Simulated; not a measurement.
HfPd:

```
CELL_PARAMETERS angstrom
3.30558 0.00000 0.00000
0.00000 3.30558 0.00000
0.00000 0.00000 3.30558
ATOMIC_POSITIONS crystal
Hf 0.00000 0.00000 0.00000
Pd 0.50000 0.50000 0.50000
```

The cell comes from a database or a generator and needn't be the stable form of this composition.

- Program: an electronic-structure code
- Task: relaxation of cell and atoms
- Functional: PBEsol
- Dispersion: D4
- Potentials or basis: all-electron LAPW, scalar-relativistic
- Basis error allowed: 0.001 eV/atom
- k mesh: 8 × 8 × 8
- Occupations: fermi-dirac, width 0.05 eV
- Spin: no spin polarisation

At the start: volume 18.06 Å³/atom.

How do energy, volume and symmetry change on relaxing?

Over 4 steps the energy falls by 6.3 meV/atom and the volume is 17.59 Å³/atom (-2.6 %); space group Pm-3m (No. 221, to 0.05 Å).

Step by step:
| step | energy change (eV) | largest force (eV/Å) | volume (Å³) |
| --- | --- | --- | --- |
| 1 | 0.0000 | 0.0000 | 36.12 |
| 2 | -0.0126 | 0.0000 | 35.28 |
| 3 | -0.0127 | 0.0000 | 35.18 |
| 4 | -0.0127 | 0.0000 | 35.18 |

Final structure:
```cif
data_structure
_symmetry_space_group_name_H-M 'P 1'
_symmetry_Int_Tables_number 1
_cell_length_a 3.2767
_cell_length_b 3.2767
_cell_length_c 3.2767
_cell_angle_alpha 90.000
_cell_angle_beta 90.000
_cell_angle_gamma 90.000
_cell_volume 35.18
loop_
_atom_site_label
_atom_site_type_symbol
_atom_site_fract_x
_atom_site_fract_y
_atom_site_fract_z
_atom_site_occupancy
Hf1 Hf 0.00000 0.00000 0.00000 1
Pd1 Pd 0.50000 0.50000 0.50000 1
```

Time and hardware: the PBEsol+D4 cell relaxation behind this (2 atoms in its input) took 61 s of wall time on one thread of Arm Neoverse V2, with a peak memory of 0.36 GiB. Command: `dft run input.yaml --threads 1 --pin off --max-ram 3072MiB --backend cpu --events-out ev --progress --plain --runs-dir out`. The host was shared, so the time is rough. The program was a development build.
